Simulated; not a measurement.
## Calculated Zr-91 nuclear quadrupole resonance for K2ZrF6

Cell: a Materials Project structure (computed, not necessarily an observed phase), taken as it stands.

Space group Cmcm (No. 63); a = 6.5602, b = 11.4105, c = 6.8827 Å.

| site | Wyckoff | site symmetry | x | y | z |
| --- | --- | --- | --- | --- | --- |
| K | 8f | m.. | 0.5000 | 0.8447 | 0.4999 |
| Zr | 4c | m2m | 0.5000 | 0.4483 | 0.2500 |
| F7 | 8f | m.. | 0.5000 | 0.6007 | 0.0476 |
| F11 | 8g | ..m | 0.6911 | 0.6996 | 0.7500 |
| F13 | 8g | ..m | 0.7064 | 0.9909 | 0.7500 |

One atom of each set is listed; the run and its k-mesh use a cell of 18 atoms with edges of 6.58, 6.58, 6.88 Å.

Method: Kohn–Sham DFT, r2SCAN, plane waves and PAW, scalar-relativistic, 500 eV cutoff, Γ-centred 4×4×4 k-points, Fermi–Dirac smearing 0.02 eV.

Zr-91: I = 5/2, Q = -176.0 mb (year-2017 value). Static lattice, zero field.

**Question.** Predict the zero-field Zr-91 lines of each site.

**Answer.** For I = 5/2 and η = 0 the lines are 3|C_Q|/20 and twice that; η pulls their ratio below 2. At large η the states mix, and weaker lines appear at sums of the main ones; lines under 5 % of the strongest are left out.

```csv
site,atoms,V_zz (10²¹ V/m²),C_Q (MHz),η,line frequencies (MHz)
Zr,2,-8.17,34.8,0.85,"8.31, 9.43, 17.7"
```

Without spin–orbit coupling (the program notes it for Zr) the gradients can shift by some per cent, and by up to a factor of two, as the program warns.

Hardware: 1 thread of Arm Neoverse V1 (aarch64; 8 cores open to the job, memory cap 2.5 GiB, no GPU), a shared host with a load of 0.5 a core. Wall time 93 s, CPU time 93 s, peak memory 1.2 GiB.
